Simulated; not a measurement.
LaHg (Pm-3m): from strained cells to moduli

```
CELL_PARAMETERS angstrom
3.90065 0.00000 0.00000
0.00000 3.90065 0.00000
0.00000 0.00000 3.90065
ATOMIC_POSITIONS crystal
La 0.50000 0.50000 0.50000
Hg 0.00000 0.00000 0.00000
```

The conventional cell has a = 3.901 Å, b = 3.901 Å, c = 3.901 Å, α = 90.00°, β = 90.00°, γ = 90.00°. La (atom 1) has 8 Hg at 3.38 Å as nearest neighbours. Hg (atom 2) has 8 La at 3.38 Å as nearest neighbours.

Unless marked otherwise, the numbers come from r²SCAN, all-electron LAPW, scalar-relativistic. k mesh 12×12×12, strains of ±0.005, Fermi-Dirac smearing of 0.100 eV, basis error target 0.5 meV/atom. The cell was relaxed by PAW under this functional.

The cell is cubic and carries a residual pressure of -0.01 GPa at this level. Each strain component that symmetry leaves independent is applied at ±0.005, the ions relax wherever a strain frees them, and the stress (tension positive, GPa) is read. Shears are engineering strains, γ = 2ε.

```json
{"strain": "xx", "size": "-0.005", "σxx": "-0.3449", "σyy": "-0.2358", "σzz": "-0.2358", "σyz": "0.0000", "σxz": "0.0000", "σxy": "0.0000"}
{"strain": "xx", "size": "+0.005", "σxx": "0.3496", "σyy": "0.2392", "σzz": "0.2392", "σyz": "0.0000", "σxz": "0.0000", "σxy": "0.0000"}
{"strain": "yz", "size": "-0.005", "σxx": "0.0048", "σyy": "0.0035", "σzz": "0.0035", "σyz": "-0.1144", "σxz": "0.0000", "σxy": "0.0000"}
{"strain": "yz", "size": "+0.005", "σxx": "0.0048", "σyy": "0.0035", "σzz": "0.0035", "σyz": "0.1144", "σxz": "0.0000", "σxy": "0.0000"}
```

A central difference gives one constant, for example C11 ≈ (0.3496 − (-0.3449))/(0.01) = 69.5 GPa; the program then imposes the crystal's symmetry on the whole matrix.

What are the independent elastic constants?

C11 = 69.5, C12 = 47.5, C44 = 22.9 GPa.

Do they meet the Born conditions?

C11 − C12 = 22.0, C11 + 2C12 = 164.5 and C44 = 22.9 GPa must all be positive, so the crystal is elastically stable; that says nothing yet of its phonons.

What moduli does a random aggregate of grains have?

B = (C11 + 2C12)/3 = 54.8 GPa. G_V = (C11 − C12 + 3C44)/5 = 18.1 and G_R = 5(C11 − C12)C44/(4C44 + 3(C11 − C12)) = 16.0, so G_H = 17.0 GPa. Then E = 9BG/(3B + G) = 46.3 GPa, ν = (3B − 2G)/(6B + 2G) = 0.359 and B/G = 3.22, on the ductile side of Pugh's 1.75 (a rule of thumb).

With the density of 9.499 g/cm³, how fast does sound travel, and what Debye temperature follows?

```csv
direction,slow (m/s),middle (m/s),fast (m/s)
[100],1552,1552,2704
[110],1075,1552,2926
[111],1254,1254,2997
```

The mean of v⁻³ over directions and branches gives v_m = 1496 m/s and θ_D = (ħ/k_B) v_m (6π²n)^(1/3) = 144 K, n being atoms per volume. Young's modulus spans 31 to 60 GPa over directions, and the universal anisotropy index is 0.68.

How far do the constants move if PAW replaces LAPW in the same cell?

| constant | LAPW (GPa) | PAW (GPa) | difference |
| --- | --- | --- | --- |
| C11 | 69.5 | 69.4 | -0.1 |
| C12 | 47.5 | 47.5 | 0.0 |
| C44 | 22.9 | 22.9 | 0.0 |

Known limits: responses of metals move with mesh and smearing; no spin-orbit coupling on heavy atoms; the frozen-core PAW files of the compared runs were fitted under PBE, their cores solved anew for this functional.

Of two timed runs behind this (r2SCAN elastic-constant; inputs of 2 atoms), the shorter took 1.9 min of wall time and the longer 7.4 min, on one thread of Intel Xeon Platinum 8488C (Sapphire Rapids). Launch command: `dft run input.yaml --threads 1 --pin off --max-ram 2560MiB --backend cpu --events-out ev --progress --plain --runs-dir out`. The hosts were shared, so the times are rough. The program was a development build.
